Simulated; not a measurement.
# NMR crystallography of BaZrB2O6: given against relaxed positions

Start: a structure deposited in the COD.

```yaml
crystal:
  lattice:
    - [2.58350, 1.49158, 11.30433]
    - [-2.58350, 1.49158, 11.30433]
    - [0.00000, -2.98317, 11.30433]
  atoms:
    - { symbol: Ba, position: [0.00000, 0.00000, 0.00000] }
    - { symbol: Ba, position: [0.50000, 0.50000, 0.50000] }
    - { symbol: Zr, position: [0.25011, 0.25011, 0.25011] }
    - { symbol: Zr, position: [0.75011, 0.75011, 0.75011] }
    - { symbol: B, position: [0.11900, 0.11900, 0.11900] }
    - { symbol: B, position: [0.61900, 0.61900, 0.61900] }
    - { symbol: B, position: [0.38070, 0.38070, 0.38070] }
    - { symbol: B, position: [0.88070, 0.88070, 0.88070] }
    - { symbol: O, position: [0.58260, 0.47520, 0.08160] }
    - { symbol: O, position: [0.08160, 0.58260, 0.47520] }
    - { symbol: O, position: [0.47520, 0.08160, 0.58260] }
    - { symbol: O, position: [0.58160, 0.97520, 0.08260] }
    - { symbol: O, position: [0.97520, 0.08260, 0.58160] }
    - { symbol: O, position: [0.08260, 0.58160, 0.97520] }
    - { symbol: O, position: [0.42100, 0.91460, 0.02350] }
    - { symbol: O, position: [0.02350, 0.42100, 0.91460] }
    - { symbol: O, position: [0.91460, 0.02350, 0.42100] }
    - { symbol: O, position: [0.52350, 0.41460, 0.92100] }
    - { symbol: O, position: [0.41460, 0.92100, 0.52350] }
    - { symbol: O, position: [0.92100, 0.52350, 0.41460] }
```

Sites (sets of like atoms) are named by element and the number of their first atom in this list.

The numbers come from a DFT calculation (PBE, plane waves and PAW, scalar-relativistic, 420 eV cutoff, Γ-centred 5×5×5 k-points, Fermi–Dirac smearing 0.02 eV).

The largest force at the start is 0.65 eV/Å. Relaxing the ions at fixed cell moves them by 0.048 Å at most (atom 12, O) and 0.036 Å rms.

```csv
site,atom,moved (Å),first shell before,first shell after,V_zz before (10²¹ V/m²),η before
Ba,1,0.006,12 O at 2.80–3.28 Å,12 O at 2.76–3.31 Å,2.00,0.00
Zr,3,0.009,6 O at 2.06–2.09 Å,6 O at 2.09 Å,-0.72,0.00
B5,5,0.002,3 O at 1.38 Å,3 O at 1.38 Å,2.56,0.00
B7,7,0.003,3 O at 1.36 Å,3 O at 1.38 Å,2.59,0.00
O9,9,0.048,"1 B at 1.36 Å, 1 Zr at 2.09 Å, angle 137°","1 B at 1.38 Å, 1 Zr at 2.09 Å, angle 136°",-5.11,0.90
O15,15,0.045,"1 B at 1.38 Å, 1 Zr at 2.06 Å, angle 137°","1 B at 1.38 Å, 1 Zr at 2.09 Å, angle 136°",-5.20,0.99
```

Question: How do the gradients change?

Answer: 

| site | atom | V_zz after | η after | change of V_zz |
| --- | --- | --- | --- | --- |
| Ba | 1 | 0.62 | 0.00 | -1.38 |
| Zr | 3 | -0.79 | 0.00 | -0.07 |
| B5 | 5 | 2.56 | 0.00 | 0.00 |
| B7 | 7 | 2.56 | 0.00 | -0.03 |
| O9 | 9 | -5.27 | 0.98 | -0.16 |
| O15 | 15 | -5.27 | 0.98 | -0.07 |

The largest change of V_zz is on Ba, from 2.00 to 0.62. In per cent, |V_zz| changes by -69 on Ba, +10 on Zr, -1 to 0 on B, +1 to +3 on O (all sites that start above 0.5).

Without spin–orbit coupling (the program notes it for Ba and Zr) the gradients can shift by some per cent, and by up to a factor of two, as the program warns.
Before: At this cell the principal stresses reach 5 GPa in size with PBE, which can matter for small gradients.

Of two timed runs behind this (inputs of 20 atoms), the shorter needed 71 s of wall time and the longer 4.8 min, on one thread of Arm Neoverse V1. Launch command: `dft run input.yaml --threads 1 --pin off --max-ram 3072MiB --backend cpu --events-out ev --progress --plain --runs-dir out`. The hosts were shared, so the times are rough. The program was a development build.
